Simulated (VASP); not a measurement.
Runs of VASP 6.6.1 on ScS. The structure is cubic, space group Fm-3m (No. 225). The conventional cell has a = 5.166 Å, b = 5.166 Å, c = 5.166 Å, α = 90.00°, β = 90.00°, γ = 90.00°. Around Sc (site symmetry m-3m) lie 6 S at 2.58 Å. S (site symmetry m-3m) has 6 Sc at 2.58 Å as nearest neighbours. 

```tsv
task	cell	cutoff (eV)	smearing	gap on the mesh (eV)	pressure (GPa)	relaxed volume (Å³/atom)
relaxation of cell and atoms	relaxed	600	gaussian 0.1 eV	none	0.0	17.11
relaxation of cell and atoms	relaxed from: cell and atoms relaxed tightly for response	600	fermi-dirac 0.15 eV	none	0.0	(a)
single point	cell and atoms relaxed tightly for response	520	fermi-dirac 0.15 eV	none	0.4	-
single point	Fm-3m, 17.05 Å³/atom	520	gaussian 0.1 eV	none	0.4	-
```

Alike in all rows: level PBEsol; potentials or basis VASP PAW PBE potentials, release 64 (Sc_sv, S); no spin polarisation; k mesh 14 × 14 × 14.

Question: Fill in the values left out.

Answer: (a) 17.15.

Caveats: the PAW data sets were made with another functional, which shifts forces and pressure a little.

A gap of «none» marks a metal or a gap under the smearing width.

Wall times with 2 atoms in the input: PBEsol single point (2 runs), 38 to 54 s each; PBEsol cell relaxation (2 runs), 80 s to 1.7 min each. They ran on one MPI rank of Intel Xeon Platinum 8488C (Sapphire Rapids). Launch command: `mpirun -np 1 vasp_std > vasp.out`. Each time covers all that its run computed. The hosts were shared with other jobs, which can slow a run.
